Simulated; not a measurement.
Theory: DFT PBE, scalar-relativistic, plane waves, PAW. Cutoff 420 eV, Γ-centred meshes of about 0.25 Å⁻¹ or finer for metals and 0.3 Å⁻¹ for insulators (2π included), Gaussian smearing. No spin polarisation. Cell and atoms relax within the symmetry of the start, first on a coarse mesh.

One candidate of a structure search for Cs2S3 was a random cell (R-3m), with a guessed size:

```cif
data_structure
_symmetry_space_group_name_H-M 'R-3m:H'
_symmetry_Int_Tables_number 166
_cell_length_a 8.6653
_cell_length_b 8.6653
_cell_length_c 17.5317
_cell_angle_alpha 90.000
_cell_angle_beta 90.000
_cell_angle_gamma 120.000
_cell_volume 1140.04
loop_
_atom_site_label
_atom_site_type_symbol
_atom_site_symmetry_multiplicity
_atom_site_Wyckoff_symbol
_atom_site_fract_x
_atom_site_fract_y
_atom_site_fract_z
_atom_site_occupancy
Cs1 Cs 9 e 0.16667 0.33333 0.33333 1
Cs2 Cs 3 a 0.00000 0.00000 0.00000 1
S1 S 18 h 0.22391 0.77609 0.85489 1
```

Q: Where does the relaxation end?

A: It goes from R-3m at 38.0 Å³/atom to Im-3m at 42.4 Å³/atom. Conventional cell: a = 9.468 Å. Around Cs lie 6 S at 3.61 Å; S is surrounded by 1 S at 2.05 Å and 4 Cs at 3.61 Å.

```xyz
10
Lattice="-4.7340 4.7340 4.7340 4.7340 -4.7340 4.7340 4.7340 4.7340 -4.7340" Properties=species:S:1:pos:R:3 pbc="T T T"
Cs    2.3670    2.3670   -2.3670
Cs    2.3670    2.3670    2.3670
Cs    2.3670   -2.3670    2.3670
Cs   -2.3670    2.3670    2.3670
S     0.0000    0.0000    5.7573
S     0.0000    5.7573    0.0000
S     3.7106    0.0000    0.0000
S     0.0000    0.0000    3.7106
S     5.7573    0.0000    0.0000
S     0.0000    3.7106    0.0000
```

Q: Compare it with the best structure found for Cs2S3 at this level.

A: It lies 151 meV/atom above the lowest cell, into which a cell as deposited in COD also relaxes. Space group Cmc2_1 (No. 36), orthorhombic, a = 7.826 Å, b = 11.231 Å, c = 8.388 Å. Around Cs on its first site lie 7 S at 3.49–3.74 Å and 1 Cs at 4.03 Å; around Cs on its second site lie 7 S at 3.42–3.71 Å, 1 Cs at 4.03 Å and 1 S at 4.14 Å; S on a site of symmetry 1 has 1 S at 2.10 Å, 1 S at 3.41 Å and 6 Cs at 3.55–3.74 Å; S on a site of symmetry m has 2 S at 2.10 Å, 2 Cs at 3.42–3.49 Å, 2 S at 4.10 Å and 1 Cs at 4.14 Å. Counting S atoms around Cs (those within 1.25 times the shortest such distance or 1.15 times the sum of covalent radii; a plus sign parts nearer from farther groups; a slash parts the counts of unlike sites), the guess's end has Cs 6 and the lowest cell has Cs 7/7+1. The guess's end holds S–S pairs (shortest 2.05 Å); the lowest cell holds S–S units of three or more atoms (shortest 2.10 Å). The lowest cell has 36.9 Å³/atom and a gap of 1.37 eV on its mesh, against no gap for the guess's end.

Kohn–Sham gaps at this level usually fall short of measured ones. The guess's end is held by its symmetry and can be a saddle point. Forms with larger cells weren't tried and may lie lower. Some structure types and database cells were kept out of the candidates from the start, so a known form may be missing.

Timing: 5 of the runs behind this (PBE cell relaxation; inputs of 10 atoms) needed 67 s to 17 min of wall time each (median 2 min), on one thread of Intel Xeon Platinum 8488C (Sapphire Rapids). Launch command: `dft run input.yaml --threads 1 --pin off --max-ram 2560MiB --backend cpu --events-out ev --progress --plain --runs-dir out`. The hosts were shared, and the program was a development build.
